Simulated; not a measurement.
**Telling polymorphs of Na3MgPCO7 apart by 25Mg**

Method: Kohn–Sham DFT, PBE, plane waves and PAW, scalar-relativistic, 420 eV cutoff. Q(25Mg) = 199.4 mb, I = 5/2. The cells come from the COD and the Materials Project (computed, not necessarily observed phases), with the atoms as given or relaxed (PBE, cell held). Calculated pressures reach 3 GPa in size and forces 0.4 eV/Å in them. Spin–orbit coupling is left out.

(1) Rank the structures by their largest 25Mg |C_Q|, smallest first.
A. P2_1, 26 atoms in the cell run; Mg site: 5 O at 2.01–2.19 Å
B. P2_1/m, 26 atoms in the cell run; Mg site: 6 O at 2.02–2.23 Å

## Answers

(1) B (2.80 MHz), A (5.55 MHz).

Timing: of two timed runs behind this, the shorter took 2.2 min of wall time and the longer 2.9 min, on one thread of Arm Neoverse V1 or Arm Neoverse V2. Shared hosts; development build.
